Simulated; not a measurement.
# LaGeI (P-3m1): reference runs

Aim: a first look at LaGeI with PBE, on the cell as given and on a disturbed one.

Program: an electronic-structure code. These are calculated values, not measurements. Logs are shortened: lines on timing, memory, paths and dates and some standing lists are left out, and cuts for length are marked.

### Step 1. Starting point

Symmetry: P-3m1, No. 164, trigonal system. The conventional cell has a = 4.406 Å, b = 4.406 Å, c = 11.921 Å, α = 90.00°, β = 90.00°, γ = 120.00°. La (site symmetry 3m) has 6 Ge at 3.20 to 3.34 Å and 3 I at 3.31 Å as nearest neighbours. Around I (site symmetry 3m) lie 3 La at 3.31 Å. Ge (site symmetry 3m) has 3 Ge at 2.55 Å as nearest neighbours.

The cell comes from a database or a generator and needn't be the stable form of this composition.

### Step 2. Single point, PBE

Contents of input.yaml:

```yaml
crystal:
  lattice:
    - [4.4055501736, 0.0, 0.0]
    - [-2.2027750868, 3.815318368, 0.0]
    - [0.0, 0.0, 11.92073994]
  atoms:
    - { symbol: La, position: [0.0, 0.0, 0.82797586] }
    - { symbol: La, position: [0.0, 0.0, 0.17202414] }
    - { symbol: I, position: [0.3333333333, 0.6666666667, 0.3496391] }
    - { symbol: I, position: [0.6666666667, 0.3333333333, 0.6503609] }
    - { symbol: Ge, position: [0.6666666667, 0.3333333333, 0.00923109] }
    - { symbol: Ge, position: [0.3333333333, 0.6666666667, 0.99076891] }
hamiltonian:
  xc: pbe
  pseudopotentials: { kind: paw }
kpoints:
  mp_grid: { grid: [7, 7, 3] }
scf:
  occupations: { method: fermi_dirac, width: 0.05 }
output:
  forces: true
  stress: true
  eigenvalues: true
```

Potentials or basis: built-in PAW.

Launch:

```sh
$ dft run input.yaml --threads 2 --pin off --max-ram 5120MiB --backend cpu --events-out ev --progress --plain --runs-dir out
```

Output:

```text
Warning: RAYON_NUM_THREADS=2 ignored (pool sized by the plan → 2); use --threads N
Engine: dft, x86_64-unknown-linux-gnu
Pseudopotentials: kind: paw
Pseudopotential: La, paw, valence charge 11, recommended cutoff 420 eV (normal), La.paw
Pseudopotential: I, paw, valence charge 17, recommended cutoff 420 eV (normal), I.paw
Pseudopotential: Ge, paw, valence charge 14, recommended cutoff 420 eV (normal), Ge.paw
Functional definition: PBE
  parameter kappa = 0.804
  parameter beta = 0.06672455060314922
  exchange = pbe_x(kappa = kappa, mu = beta*pi^2/3)
  correlation = pbe_c(beta = beta)
Crystal: 6 atoms, lattice volume = 200.371 Å³
Basis set: ecut = 420 eV, 3945 PW (Γ), exchange–correlation on 60×60×160 points (8 copies of the dense FFT grid, shifted against one another)
Bands: 51, of which v1, the nominal top of the filled ones, is band 42 counted from 1 (41 counted from 0)
Symmetry: 12 space group operations
Space group: P-3m1 (ITA 164), of the structure as read, at distance tolerance 5.9e-5 Å
k-points: 20 of 147
Non-local potential: La, projectors of the file, l = 0: 3, l = 1: 2, l = 2: 2, l = 3: 3
Non-local potential: I, projectors of the file, l = 0: 2, l = 1: 2, l = 2: 2, l = 3: 2
Non-local potential: Ge, projectors of the file, l = 0: 2, l = 1: 2, l = 2: 3, l = 3: 1
PAW form: soft (Blöchl's): semilocal exchange-correlation on the pseudo side does not see the compensation charge
PAW one-centre angular grid: La, 590 points (default); XC on 64 Gauss nodes
PAW one-centre angular grid: I, 590 points (default); XC on 64 Gauss nodes
PAW one-centre angular grid: Ge, 590 points (default); XC on 64 Gauss nodes
Initial density: superposition of atomic densities (neutral atoms: chi_scale 0, normalization atom), corrected by the library's trained network
Initial wavefunctions: pseudopotential atomic-orbital guess
Functional: x = pbe(κ = 0.804, μ = 0.2195149727645171), c = pbe(β = 0.06672455060314922)
SCF iter   1: F=—  HF=-36122.859729 eV  |F-HF|=—  |Δ(HF+E_count)|=         —  Δρ=2.57e-3  dr2=1.33e-2  ethr=1.77e-3  ⟨swp⟩=6.4  Hψ=3788  notcnv=0
preconditioner: auto → LDOS  [insulator: Δε(μ)=0.203 eV  Ē_g=10.010 eV  σ=0.050 eV  W_gap=0.58  n_scr=50 (ndim 8)  ℏωp=16.6 eV  f_vac=0.089  D(μ)=1.31/eV (n_scr^D=4)  ε∞_Penn≈3.7  β→1.0]
SCF iter   2: F=—  HF=-36122.858898 eV  |F-HF|=—  |Δ(HF+E_count)|=   8.32e-4  Δρ=1.50e-3  dr2=8.93e-3  ethr=1.58e-5  ⟨swp⟩=3.5  Hψ=2414  notcnv=0
SCF iter   3: F=—  HF=-36122.856268 eV  |F-HF|=—  |Δ(HF+E_count)|=   2.63e-3  Δρ=3.96e-4  dr2=6.31e-4  ethr=1.06e-5  ⟨swp⟩=3.1  Hψ=1891  notcnv=0
SCF iter   4: F=—  HF=-36122.856224 eV  |F-HF|=—  |Δ(HF+E_count)|=   4.42e-5  Δρ=1.70e-4  dr2=1.81e-4  ethr=7.51e-7  ⟨swp⟩=2.0  Hψ=1867  notcnv=0
SCF iter   5: F=—  HF=-36122.856197 eV  |F-HF|=—  |Δ(HF+E_count)|=   2.69e-5  Δρ=5.53e-5  dr2=6.77e-6  ethr=2.16e-7  ⟨swp⟩=2.0  Hψ=1862  notcnv=0
SCF iter   6: F=—  HF=-36122.856201 eV  |F-HF|=—  |Δ(HF+E_count)|=   3.87e-6  Δρ=2.28e-5  dr2=1.11e-6  ethr=8.06e-9  ⟨swp⟩=2.1  Hψ=1627  notcnv=0
SCF iter   7: F=—  HF=-36122.856201 eV  |F-HF|=—  |Δ(HF+E_count)|=   3.17e-7  Δρ=7.40e-6  dr2=1.03e-7  ethr=1.33e-9  ⟨swp⟩=2.0  Hψ=1631  notcnv=0
SCF iter   8: F=-36122.856201 eV  HF=-36122.856201 eV  |F-HF|=4.95e-9  |Δ(HF+E_count)|=   2.12e-9  Δρ=1.96e-6  dr2=1.17e-8  ethr=1.19e-10  ⟨swp⟩=8.7  Hψ=4664  notcnv=0
SCF 1 converged in 8 iterations: F = -36122.856201 eV  dr2 = 1.17e-8
SCF converged after 8 iterations
Free energy (F): -36122.856201 eV
Harris-Foulkes:  -36122.856201 eV  (|F-HF|=4.95e-9)
Internal energy: -36122.845387 eV  (E = F + TS)
E sigma→0 (E₀):  -36122.850794 eV
Entropy (-TS):   -0.010814 eV (-1.802 meV/atom)
Fermi energy:    8.939494 eV
--- Per-component energies (eV) ---
  E_band       = -1132.282481
  E_kinetic    = 983.561422
  E_local      = -11678.035137  (includes V_loc(G=0)·N_el)
  E_nonlocal   = 846.178174
  E_hartree    = 5491.685511
  E_xc         = -686.554142
  E_vxc        = -682.349586  (∫ρ·V_xc dr)
  E_paw        = -24504.746860  (= ΣΔE_a)
  E_vpaw       = -1585.005841  (= ΣTr[D̂ρ^β])
  E_aug_tail   = 0.000499  (compensation charges beyond the density's cutoff)
  E_ewald      = -6574.934855
  E_smearing   = -0.010814  (= −TS)
  E_closure    = -0.000000  (closes the sum)
  Σ components = -36122.856201   (vs F -36122.856201, Δ=0.00e0)
--- Forces (eV/Å), atoms counted from 1 ---
  atom   1  La     0.00000000    -0.00000000    -0.03970483
  atom   2  La    -0.00000000     0.00000000     0.03970483
  atom   3  I     -0.00000000     0.00000000    -0.08078629
  atom   4  I      0.00000000    -0.00000000     0.08078629
  atom   5  Ge     0.00000000     0.00000000     0.05377844
  atom   6  Ge     0.00000000    -0.00000000    -0.05377844
  max |Σ_I F_I| component: 3.70e-17 eV/Å
--- Stress (GPa, compression-positive) ---
        0.580439       0.000000       0.000000
        0.000000       0.580439       0.000000
        0.000000       0.000000       0.196726
  P = ⅓ Tr σ = 0.4525 GPa (4.525 kbar)
--- Band table (eV; the first three rows and the last of 20) ---
  k-point 0: bands = ["-36.7910", "-36.7910", "-36.7909", "-36.7909", "-36.7891", "-36.7890", "-36.7842", "-36.7842", "-36.7842", "-36.7842", "-24.2237", "-24.2106", "-15.5327", "-15.5327", "-15.4572", "-15.4572", "-15.4419", "-15.4160", "-15.4160", "-15.3515", "-15.3515", "-15.3009", "-8.2745", "-7.9910", "-7.8300", "-7.8300", "-7.8048", "-7.8048", "-4.5427", "-4.3447", "-1.9575", "4.4608", "4.7046", "5.6250", "5.9033", "5.9033", "6.1197", "6.1197", "6.5202", "6.5202", "6.9615", "8.5865", "8.8530", "8.8530", "9.8318", "10.0459", "10.0459", "10.3829", "10.4447", "10.4447", "10.4520"]
  k-point 1: bands = ["-36.7910", "-36.7910", "-36.7909", "-36.7909", "-36.7891", "-36.7890", "-36.7842", "-36.7842", "-36.7842", "-36.7842", "-24.2237", "-24.2106", "-15.5327", "-15.5327", "-15.4572", "-15.4572", "-15.4419", "-15.4160", "-15.4160", "-15.3515", "-15.3515", "-15.3009", "-8.2733", "-7.9926", "-7.8300", "-7.8300", "-7.8048", "-7.8048", "-4.5083", "-4.3817", "-1.9524", "4.1744", "5.2113", "5.5842", "5.9355", "5.9355", "6.0643", "6.0643", "6.5479", "6.5479", "6.6346", "8.7242", "8.8450", "8.8450", "9.8263", "10.0436", "10.0436", "10.3380", "10.4391", "10.4391", "10.4558"]
  k-point 2: bands = ["-36.7910", "-36.7910", "-36.7909", "-36.7909", "-36.7890", "-36.7890", "-36.7842", "-36.7842", "-36.7841", "-36.7841", "-24.2198", "-24.2070", "-15.5493", "-15.5446", "-15.4622", "-15.4482", "-15.4413", "-15.4087", "-15.3951", "-15.3542", "-15.3497", "-15.3020", "-8.2394", "-7.9725", "-7.9121", "-7.8686", "-7.8448", "-7.8171", "-4.4841", "-4.3154", "-1.8135", "3.9498", "4.7495", "4.7652", "5.7598", "5.8488", "5.8785", "5.9852", "6.2952", "6.6561", "7.7453", "8.5248", "9.1156", "9.2813", "9.5161", "10.1110", "10.2103", "10.3717", "10.4042", "10.4232", "10.4274"]
  k-point 19: bands = ["-36.7911", "-36.7910", "-36.7910", "-36.7909", "-36.7888", "-36.7888", "-36.7841", "-36.7840", "-36.7839", "-36.7839", "-24.2013", "-24.1896", "-15.6217", "-15.5345", "-15.5033", "-15.4480", "-15.4101", "-15.3924", "-15.3433", "-15.3383", "-15.3330", "-15.3196", "-8.1523", "-8.0921", "-8.0620", "-8.0247", "-7.9772", "-7.8493", "-4.2476", "-4.2211", "-0.3434", "0.5751", "4.4032", "4.7638", "4.9637", "5.1982", "5.4503", "5.5191", "5.6780", "6.9905", "7.3496", "9.2880", "9.5383", "10.1582", "10.2148", "10.2905", "10.2958", "10.4357", "10.4491", "10.4579", "10.5040"]
```

It took 8.1 s on 2 threads of AMD EPYC 7B13 (Zen 3), shared host; peak memory 0.64 GiB.

What came out:

```
Free energy            : -36122.8562 eV
Pressure               : 0.5 GPa
Largest force          : 0.081 eV/Å
Band gap on the k mesh : none (metal or under the smearing width)
```

Forces on the atoms (eV/Å):
```
La   0.000  0.000 -0.040
La   0.000  0.000  0.040
I    0.000  0.000 -0.081
I    0.000  0.000  0.081
Ge   0.000  0.000  0.054
Ge   0.000  0.000 -0.054
```

### Step 3. Single point, PBE (atoms moved at random, drawn with an rms of 0.05 Å)

Contents of input.yaml:

```yaml
crystal:
  lattice:
    - [4.4055501736, 0.0, 0.0]
    - [-2.2027750868, 3.815318368, 0.0]
    - [0.0, 0.0, 11.92073994]
  atoms:
    - { symbol: La, position: [-0.002265, -0.007531, 0.826788] }
    - { symbol: La, position: [-0.005737, -0.008647, 0.171693] }
    - { symbol: I, position: [0.341121, 0.675306, 0.352852] }
    - { symbol: I, position: [0.67102, 0.33184, 0.64853] }
    - { symbol: Ge, position: [0.660424, 0.319946, 0.006831] }
    - { symbol: Ge, position: [0.3438, 0.678321, 0.988982] }
hamiltonian:
  xc: pbe
  pseudopotentials: { kind: paw }
kpoints:
  mp_grid: { grid: [7, 7, 3] }
scf:
  occupations: { method: fermi_dirac, width: 0.05 }
output:
  forces: true
  stress: true
  eigenvalues: true
  write_density: true
  write_potential: true
  elf: true
  volumetric_format: npy
```

Potentials or basis: built-in PAW.

Launch:

```sh
$ dft run input.yaml --threads 2 --pin off --max-ram 5120MiB --backend cpu --events-out ev --progress --plain --runs-dir out
```

Run time: 48 s. Hardware: 2 threads of AMD EPYC 7B13 (Zen 3), shared host; peak memory 0.86 GiB.

It converged, with:

```
Free energy            : -36122.8148 eV
Pressure               : 0.3 GPa
Largest force          : 0.601 eV/Å
Band gap on the k mesh : none (metal or under the smearing width)
```

Forces in eV/Å, atoms in the order of the input:
```
La   0.037  0.106 -0.123
La   0.065  0.104  0.081
I   -0.036 -0.105 -0.245
I   -0.022 -0.019  0.121
Ge   0.045  0.508  0.146
Ge  -0.090 -0.594  0.020
```

Stress tensor (GPa, compression positive):
```
 0.24 -0.05  0.01
-0.05  0.78 -0.18
 0.01 -0.18 -0.17
```

Levels at points of the mesh, in eV from the Fermi level:
```tsv
k point	band 39	band 40	band 41	band 42	band 43	band 44	band 45	band 46
(0.00, 0.00, 0.00)	-2.55	-2.25	-2.00	-0.39	-0.30	0.09	0.86	1.07
```

Spin-orbit coupling is left out, which matters for the levels of I, La.
